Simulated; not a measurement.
KTiS₂ (R-3m): the held moment from field and pressure

```
K Ti S
1.0
     1.83128    1.05729    7.29687
    -1.83128    1.05729    7.29687
     0.00000   -2.11458    7.29687
K Ti S
1 1 2
Direct
  0.50000 0.50000 0.50000
  0.00000 0.00000 0.00000
  0.72947 0.72947 0.72947
  0.27053 0.27053 0.27053
```

The geometry is a structure from the Materials Project, held fixed and not relaxed.

Functional, mesh and filling: PBE, 9×9×9 k mesh, Fermi–Dirac smearing of 0.05 eV. PAW means the program on its default frozen-core files. Site moments are integrated in spheres about the atoms. Start moments (μB): Ti2 1.

The free run ends with 0.93 μB per cell. Further runs hold the cell's moment M by two Fermi levels; B is half their difference over μB, positive where the field raises M. Some of them:

```json
{"M (μB/cell)": "0.31", "B (T)": "-692", "ΔF over the free run (meV/cell)": "27.3", "pressure (GPa)": "-0.9"}
{"M (μB/cell)": "1.03", "B (T)": "13323", "ΔF over the free run (meV/cell)": "24.1", "pressure (GPa)": "-0.1"}
{"M (μB/cell)": "1.40", "B (T)": "20555", "ΔF over the free run (meV/cell)": "400.1", "pressure (GPa)": "0.4"}
```

Problem. Another run of the series gave B (T) = -576, ΔF over the free run (meV/cell) = 1.8, pressure (GPa) = -0.4. Which moment was held?
A. 1.17
B. 0.84
C. 0.62

Solution. B. M (μB/cell) = 0.84.

Problem. Another run of the series gave B (T) = 16560, ΔF over the free run (meV/cell) = 147.1, pressure (GPa) = 0.1. Which moment was held?
A. 0.84
B. 0.62
C. 1.17

Solution. C. M (μB/cell) = 1.17.

The whole series:

| M (μB/cell) | B (T) | ΔF over the free run (meV/cell) | pressure (GPa) |
| --- | --- | --- | --- |
| 0.31 | -692 | 27.3 | -0.9 |
| 0.62 | -918 | 12.1 | -0.7 |
| 0.84 | -576 | 1.8 | -0.4 |
| 1.03 | 13323 | 24.1 | -0.1 |
| 1.17 | 16560 | 147.1 | 0.1 |
| 1.40 | 20555 | 400.1 | 0.4 |

The runs typed with the search for lower states off end where their start leads. The magnetic state is the one that this cell and start allow. It needn't be the compound's measured order, which may need a larger cell or be absent.

Run times: 7 timed runs behind this (inputs of 4 atoms) took 10 to 17 s of wall time each (median 11 s), on 2 threads of Arm Neoverse V2. Launch command: `dft run input.yaml --threads 2 --pin off --max-ram 6144MiB --backend cpu --events-out ev --progress --plain --runs-dir out`. The hosts were shared, and the program was a development build.
